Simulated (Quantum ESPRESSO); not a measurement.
The system is Pd.

```
Pd
1.0
     0.00000    1.94650    1.94650
     1.94650    0.00000    1.94650
     1.94650    1.94650    0.00000
Pd
1
Direct
  0.00000 0.00000 0.00000
```

```yaml
Program: Quantum ESPRESSO 7.5
Task: Hubbard U by linear response
Functional: LDA
Potentials_or_basis: PseudoDojo 0.4.1 SR LDA standard
Cutoff: 1116 eV
Density_cutoff: 4463 eV
k_mesh: 10 × 10 × 10
Occupations: gaussian, width 0.272 eV
Spin: no spin polarisation
Hubbard_terms: Pd d U = 0.0001 eV
Start_of_the_occupations: default
Hubbard_projectors: ortho-atomic
Form_of_the_LDA_correlation: PW92
Mixing_beta: 0.3
Most_SCF_iterations: 120
SCF_threshold: 2e-10 Ry
q_mesh: 2 × 2 × 2
```

What Hubbard parameters does linear response give?

U = 3.97 eV on Pd 4d. The values belong to these projectors, potentials and this ground state, and don't carry over to other codes.

Hubbard U from linear response:
| site | manifold | U (eV) |
| --- | --- | --- |
| 1 | Pd-4d | 3.97 |
On the first site the bare response is -0.614 and the screened one -0.164 eV⁻¹.

Eigenvalues of the final occupation matrices:
```
   site  spin  trace               eigenvalues
Pd 1 4d  each   4.69  0.92 0.92 0.92 0.96 0.96
```

Caveat: the computed U isn't converged in cell size; U without spin polarisation on a metal has little footing; the U is typed as a test and isn't derived for this compound.

Timing: the Quantum ESPRESSO run behind this needed 3.2 min of wall time on one thread of Intel Xeon Platinum 8375C (Ice Lake). The host was shared, so the time is rough.
